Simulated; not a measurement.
# FePt3

Level of theory: DFT, PBE, scalar-relativistic, collinear spin; plane waves to 420 eV with PAW datasets, Γ-centred 10×10×5 mesh, 0.05 eV Gaussian smearing. The datasets are the program's generated set soft_2.

```xyz
8
Lattice="3.8919 0.0000 0.0000 0.0000 3.9116 3.9116 0.0000 0.0000 7.8232" Properties=species:S:1:pos:R:3 pbc="T T T"
Fe    0.0000    0.0000    0.0000
Pt    0.0000    1.9558    1.9558
Pt    1.9460    0.0000    1.9558
Pt    1.9460    1.9558    7.8232
Fe    0.0000    0.0000    3.9116
Pt    0.0000    1.9558    5.8674
Pt    1.9460    0.0000    5.8674
Pt    1.9460    1.9558    3.9116
```

The chain of runs began from a cell as deposited in COD, expanded in volume.

Magnetic state: antiferromagnetic, site spin moments Fe 3.31, -3.31 μB.

The run above is the reference. The same cell was run again with other input settings; several of them aren't fit for production, so the rows show the settings' effect and aren't properties of the material.

```tsv
keys changed	outcome	ΔE (meV/atom)	P (GPa)	gap on the mesh (eV)	cell moment (μB)	largest force component (eV/Å)	SCF iterations	rough core-seconds	new warnings
none (reference)	converged	0.0	0.0	metal	0.00	0.000	–	–	–
basis.ecutwfc: 420 → "800 eV"	converged	-2.7	0.0	metal	0.00	0.000	13	280	–
scf.convergence.dr2_threshold: 1e-11	converged	0.0	0.0	metal	0.00	0.000	17	180	anti translation declined
```

ΔE is the energy with the smearing extrapolated to zero. It is left out where the change alters the Hamiltonian or the spin treatment. The varied runs start from atomic densities (corrected by the program's trained start where that serves), with the default search for lower states unless a row changes it, while the reference went on from a saved state, so a magnet may end in another state whatever the setting.

(1) What happens with these changes: hamiltonian.xc: "pbe" → "lda"; scf.eigensolver.kind: "davidson"; basis.precision: "f64"?

(2) What happens with these changes: hamiltonian.hubbard: {"sites": [{"species": "Pt", "l": "d", "u_eff": 3.0}], "double_counting": "fll"}?

Answers:

(1) outcome converged, P (GPa) -15.3, gap on the mesh (eV) metal, cell moment (μB) 0.00, largest force component (eV/Å) 0.000, SCF iterations 14, rough core-seconds 210, new warnings anti translation declined.

(2) outcome converged, P (GPa) 2.4, gap on the mesh (eV) metal, cell moment (μB) 0.00, largest force component (eV/Å) 0.000, SCF iterations 18, rough core-seconds 240, new warnings anti translation declined; filled band counts differ across k points.

2 further runs (cut off, refused for memory, with changed atoms or starts, or in doubt) are left out.

Of the reference: Scalar-relativistic only: spin–orbit splittings of the heavy atoms' levels are missing. The run wasn't fully tested for a lower electronic state. Site moments are of spin, integrated over atomic spheres.

Hardware for the timed runs behind this: 4 threads of Arm Neoverse V2. The hosts were shared with other jobs. The program was a development build.
